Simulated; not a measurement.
Simulated. Plane-wave DFT: natural occupations of the f shells on orthogonalised atomic orbitals at the end of the run, rising, by spin; atoms or cell relaxed as the task says.

```
cell
1.0
     7.1921    0.0000    0.0000
     0.0000    7.1921    0.0000
     0.0000    0.0000    7.1921
Al Eu Ga
6 3 6
Direct
  0.9807 0.0787 0.3135
  0.5306 0.4470 0.0515
  0.6686 0.2795 0.4342
  0.5101 0.1161 0.8556
  0.1123 0.3332 0.0008
  0.1562 0.0288 0.6573
  0.8370 0.8092 0.9885
  0.2742 0.7781 0.0247
  0.5897 0.8433 0.4323
  0.1134 0.5497 0.6672
  0.8794 0.2070 0.7273
  0.9749 0.5491 0.2935
  0.3566 0.5248 0.3575
  0.3582 0.1557 0.2778
  0.7011 0.5356 0.7091
```

Starting moments (μB): Eu number 1 7.45, Eu number 2 7.45, Eu number 3 7.45; others 0.

- cell charge: 0 e
- spin: collinear
- scf start: atoms
- lower state search: off
- functional: PBE
- wave cutoff: 420 eV
- k mesh: 1, 1, 1
- k shift: 0, 0, 0 mesh steps
- gaussian smearing: 0.05 eV
- task: relax cell and atoms

How are the f shells occupied at the end?



```tsv
shell atom	shell element	shell spin	shell occupation 1 (e)	shell occupation 2 (e)	shell occupation 3 (e)	shell occupation 4 (e)	shell occupation 5 (e)	shell occupation 6 (e)	shell occupation 7 (e)
7	Eu	up	0.79	0.98	0.98	0.98	0.98	1	1
7	Eu	down	0	0	0	0	0	0	0.02
8	Eu	up	0.76	0.97	0.98	0.98	0.99	1	1
8	Eu	down	0	0	0	0.01	0.01	0.01	0.02
9	Eu	up	0.76	0.97	0.98	0.98	0.99	1	1
9	Eu	down	0	0	0	0.01	0.01	0.01	0.02
```

Caveats: 4f shell without a U, which puts 4f levels too near the Fermi level; coarse k mesh; occupations loosely converged; open f or d shells may hold a state above the lowest.

Of two timed runs behind this (PBE cell relaxation; inputs of 5 to 15 atoms), the shorter took 16 s of wall time and the longer 31 s, on 8 threads of Intel Xeon 6975P-C (Granite Rapids). Launch command: `dft run input.yaml --threads 8 --pin off --max-ram 14336MiB --backend cpu --events-out ev --progress --plain --runs-dir out`. The hosts were shared, and the program was a development build.
